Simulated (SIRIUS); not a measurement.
Wanted: the native input for a SIRIUS 7.10.0 run.

- Task: single point
- Functional: PBE
- Potentials or basis: PseudoDojo 0.4.1 PBE standard (scalar relativistic)
- Cutoff: 1152 eV
- Density cutoff: 4606 eV
- k mesh: 5 × 5 × 5
- Occupations: fermi-dirac, width 0.05 eV
- Spin: no spin polarisation
- Libxc names: ["XC_GGA_X_PBE", "XC_GGA_C_PBE"]
- Energy tol: 1e-08 Ha
- Density tol: 1e-06
- Mixer: anderson
- Mixing beta: 0.7
- Max scf: 100
- Radial cutoff for the potentials' integrals: 6.5 bohr

The system is Ti3AlN.

```xyz
5
Lattice="4.1170 0.0000 0.0000 0.0000 4.1170 0.0000 0.0000 0.0000 4.1170" Properties=species:S:1:pos:R:3 pbc="T T T"
Ti    0.0000    2.0585    2.0585
Ti    2.0585    2.0585    0.0000
Ti    2.0585    0.0000    2.0585
Al    0.0000    0.0000    0.0000
N     2.0585    2.0585    2.0585
```

The cell comes from a database or a generator and needn't be the stable form of this composition.

These files were run (other wordings do the same):

sirius.json

```json
{
  "control": {
    "processing_unit": "cpu",
    "verbosity": 2,
    "num_bands_to_print": 32,
    "print_forces": true,
    "print_stress": true
  },
  "parameters": {
    "electronic_structure_method": "pseudopotential",
    "xc_functionals": ["XC_GGA_X_PBE", "XC_GGA_C_PBE"],
    "gk_cutoff": 9.2,
    "pw_cutoff": 18.4,
    "ngridk": [5, 5, 5],
    "shiftk": [0, 0, 0],
    "smearing": "fermi_dirac",
    "smearing_width": 0.0018374661,
    "num_bands": 32,
    "num_mag_dims": 0,
    "num_dft_iter": 100,
    "energy_tol": 1e-08,
    "density_tol": 1e-06
  },
  "iterative_solver": {
    "type": "davidson",
    "min_tolerance": 1e-09,
    "tolerance_scale": [0.1, 0.25]
  },
  "mixer": {
    "type": "anderson",
    "beta": 0.7,
    "max_history": 8
  },
  "settings": {
    "tol_ne": 1e-10,
    "pseudo_grid_cutoff": 6.5
  },
  "unit_cell": {
    "lattice_vectors": [
      [7.780018681596, 0.0, 0.0],
      [0.0, 7.780018681596, 0.0],
      [0.0, 0.0, 7.780018681596]
    ],
    "atom_coordinate_units": "lattice",
    "atom_types": ["Ti", "Al", "N"],
    "atom_files": {
      "Ti": "Ti.json",
      "Al": "Al.json",
      "N": "N.json"
    },
    "atoms": {
      "Ti": [
        [0.0, 0.5, 0.5],
        [0.5, 0.5, 0.0],
        [0.5, 0.0, 0.5]
      ],
      "Al": [
        [0.0, 0.0, 0.0]
      ],
      "N": [
        [0.5, 0.5, 0.5]
      ]
    }
  }
}
```

Potentials or basis: PseudoDojo 0.4.1 PBE standard (scalar relativistic).

The run is started by

```bash
$ upf_to_json Ti.upf
$ upf_to_json Al.upf
$ upf_to_json N.upf
$ OMP_NUM_THREADS=1 sirius.scf --input=sirius.json --output=out.json --task=0
```

It gave:

* Pressure: 1.1 GPa
* Band gap on the k mesh: 0.12 eV, indirect (least direct gap 0.14 eV)

Caveat: an odd mesh through Γ misses points on the zone boundary, where band edges often lie.

Run time: 71 s on 1 thread of Arm Neoverse V2, with other jobs on the host, peak memory 0.36 GiB.
